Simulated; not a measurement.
YIr₂Si₂: pressure against volume

YIr₂Si₂, I4/mmm, a = 4.078 Å, c = 9.987 Å. The structure is a COD entry; whether it is the stable form wasn't checked. The program: PBE, PAW, 420 eV, Γ-centred 12×12×12 mesh on 5 atoms, Gaussian smearing 0.10 eV; no spin polarisation. Shape and atoms are relaxed at each volume; pressure is positive in compression.

```
V (Å³/atom) P (GPa)
     14.617        ?
     15.115    20.77
     15.614    12.63
     16.112     5.77
     16.610    -0.01
     17.109    -4.82
     17.607    -8.81
     18.271   -13.02
```

**Question.** Take V0 = 16.610 Å³/atom, count pressures from its P0 = -0.01 GPa, fit the third-order Birch–Murnaghan form to the other rows, and predict the missing pressure.

**Answer.** With the Eulerian strain f = ½[(V0/V)^(2/3) − 1] and y = (P − P0)/[3f(1 + 2f)^(5/2)], the form is the line y = B0 + 1.5 B0 (B0′ − 4) f. Rows (f, y): 0.03245, 182.4; 0.02104, 180.6; 0.01025, 178.7; -0.00977, 172.4; -0.01906, 169.6; -0.03078, 165.1. Means f = 0.0006883, y = 174.80; Σ(Δf)² = 0.003004, ΣΔfΔy = 0.8298; the slope is their ratio. y = 174.6 + 276.2 f GPa, so B0 = 174.6 GPa and B0′ = 4 + 2 × (276.2)/(3 × 174.6) = 5.05. At V = 14.617, f = 0.04447, y = 186.88 and P = 30.84 GPa. The run gave 30.41 GPa, so the fit is 0.43 GPa too high, 0.99 % of the span of the series, against an rms of 0.06 GPa on the fitted rows. The row lies outside the fitted range. The points of y bend away from a line: a fourth-order term fitted to them gives P = 30.34 GPa at this row's volume (the line 30.84, the run 30.41).

Spin–orbit coupling is left out, which can shift energies with elements as heavy as these.

Wall-clock times with 5 atoms in the input, where recorded: PBE fixed-volume relaxation (7 runs), 50 to 63 s each on one thread (processor not recorded); PBE cell relaxation, 1.9 min on one thread of Arm Neoverse V1. Launch command: `dft run input.yaml --threads 1 --pin off --max-ram 2560MiB --backend cpu --events-out ev --progress --plain --runs-dir out`. Each time covers all that its run computed. Some hosts were shared, so the times are rough. The program was a development build.
